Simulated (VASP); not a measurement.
In2Au:

```
CELL_PARAMETERS angstrom
0.00000 3.25100 3.25100
3.25100 0.00000 3.25100
3.25100 3.25100 0.00000
ATOMIC_POSITIONS crystal
Au 0.00000 0.00000 0.00000
In 0.75000 0.75000 0.75000
In 0.25000 0.25000 0.25000
```

* Program: VASP 6.6.1
* Task: relaxation of cell and atoms
* Functional: PBE
* Potentials or basis: VASP PAW PBE potentials, release 64 (Au, In)
* Cutoff: 580 eV
* k mesh: 7 × 7 × 7
* Occupations: fermi-dirac, width 0.05 eV
* Spin: no spin polarisation

At the start: pressure 5.9 GPa; volume 22.91 Å³/atom.

Question: Where does the relaxation end?

Answer: Over 3 steps the energy falls by 36.9 meV/atom and the volume is 25.06 Å³/atom (+9.4 %); space group Fm-3m (No. 225, to 0.05 Å).

The path:
```tsv
step	energy change (eV)	largest force (eV/Å)	pressure (GPa)	volume (Å³)
1	0.0000	0.0000	5.87	68.72
2	-0.1000	0.0000	-1.51	77.41
3	-0.1108	0.0000	0.04	75.18
```

Final structure:
```
CELL_PARAMETERS angstrom
0.00000 3.34983 3.34983
3.34983 0.00000 3.34983
3.34983 3.34983 0.00000
ATOMIC_POSITIONS crystal
Au 0.00000 0.00000 0.00000
In 0.75000 0.75000 0.75000
In 0.25000 0.25000 0.25000
```

Run time: the PBE cell relaxation behind this (3 atoms in its input) took 92 s of wall time on one MPI rank of Intel Xeon Platinum 8259CL (Skylake/Cascade Lake). Command: `mpirun -np 1 vasp_std > vasp.out`. The host was shared, so the time is rough.
